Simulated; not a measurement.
The cell is a 3-atom cell of PtSeS (P3m1) from a materials database; cell and atoms were relaxed with r2SCAN+rVV10. The symmetry is P3m1 (No. 156, trigonal); conventional cell a = 3.642 Å, c = 5.172 Å, 19.80 Å³ an atom. Around Pt lie 3 S at 2.42 Å and 3 Se at 2.49 Å; around Se lie 3 Pt at 2.49 Å; around S lie 3 Pt at 2.42 Å.

```
CELL_PARAMETERS angstrom
3.64192 0.00000 0.00000
-1.82096 3.15399 0.00000
0.00000 0.00000 5.17210
ATOMIC_POSITIONS crystal
Pt 0.33333 0.66667 0.00794
Se 0.00000 0.00000 0.75170
S 0.66667 0.33333 0.24036
```

4 runs of a PAW code on this cell differ in the functional (and in the settings that go with it). Levels are in eV from each run's valence top; v1 is the last filled band, c1 the first empty one.

Run A, mean stress +1.3 GPa (compression positive):
```
point     v4     v3     v2     v1    c1    c2
    Γ  -2.57  -1.19  -1.19   0.00  1.82  1.82
    M  -3.61  -3.39  -3.39  -2.87  1.13  2.39
    K  -3.90  -2.90  -1.91  -1.72  0.29  0.56
```

Run B, mean stress -3.9 GPa (compression positive):
```
point     v4     v3     v2     v1    c1    c2
    Γ  -2.45  -1.12  -1.12   0.00  1.66  1.66
    M  -3.41  -3.24  -3.22  -2.80  0.90  2.22
    K  -3.70  -2.80  -1.80  -1.60  0.08  0.33
```

Run C, mean stress -0.8 GPa (compression positive):
```
point     v4     v3     v2     v1    c1    c2
    Γ  -3.29  -1.34  -1.34   0.00  2.80  2.80
    M  -4.28  -4.02  -3.80  -3.45  2.16  3.55
    K  -4.82  -3.22  -2.42  -2.25  1.22  1.54
```

Run D, mean stress -0.1 GPa (compression positive):
```
point     v4     v3     v2     v1    c1    c2
    Γ  -2.90  -1.27  -1.27   0.00  2.23  2.23
    M  -3.90  -3.74  -3.60  -3.14  1.57  2.88
    K  -4.33  -3.06  -2.15  -1.96  0.68  0.97
```

Q: Match the runs to LDA, r2SCAN, r2SCANh, PBE0.

A: A is r2SCAN, B is LDA, C is PBE0, D is r2SCANh. In order of the gap: LDA 0, r2SCAN 0.24, r2SCANh 0.61, PBE0 1.11 eV.

Spin-unpolarised throughout; all numbers are computed.

Spin-orbit coupling is left out, which matters wherever the heavy atoms make up the band edges.

The stress of a hybrid is loosely converged in these runs.

The meshes of the hybrids are coarse, so their gaps aren't converged to the digits shown.

Time and hardware: 7 timed runs behind this (inputs of 3 atoms) took 6.5 s to 2.5 min of wall time each (median 25 s), on 2 threads of Intel Xeon Platinum 8488C (Sapphire Rapids). Among them: PBE band structure, 6.5 s; LDA single point, 6.6 s; r2SCAN single point, 11 s; r2SCAN+rVV10 relaxation, 89 s; PBE0 single point, 99 s; r2SCANh single point, 2.5 min. Launch command: `dft run input.yaml --threads 2 --pin off --max-ram 2211MiB --backend cpu --events-out ev --progress --plain --runs-dir out`. The times give a sense of scale, and aren't a controlled comparison. The hosts were shared with other jobs. The program was a development build.
